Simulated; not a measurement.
Input and command of a plane-wave DFT calculation:

```yaml
crystal:
  lattice:
    - [0.0, 3.94956, 3.36444]
    - [3.94956, 0.0, 3.36444]
    - [3.94956, 3.94956, 0.0]
  atoms:
    - { symbol: Na, position: [0.25, 0.25, 0.25] }
    - { symbol: Na, position: [0.75, 0.75, 0.75] }
    - { symbol: Te, position: [0.0, 0.0, 0.0] }
basis:
  ecutwfc: 420
kpoints:
  mp_grid: { grid: [6, 6, 6] }
hamiltonian:
  xc: pbesol
scf:
  occupations: { method: gaussian, width: 0.05 }
output:
  forces: true
  stress: true
  eigenvalues: true
```

```bash
dft run input.yaml --threads 1 --pin off --max-ram 2560MiB --backend cpu --events-out ev --progress --plain --runs-dir out
```

Processor: Arm Neoverse V1, 1 thread, on a host shared with other jobs.

Q: Estimate time, memory and problem size.

A: About 3.7 s on 1 thread of Arm Neoverse V1, with other jobs on the host, peak memory 0.36 GiB. It solves 21 bands at 30 k points (the mesh reduced by symmetry) with about 2075 plane waves, in 7 SCF iterations.
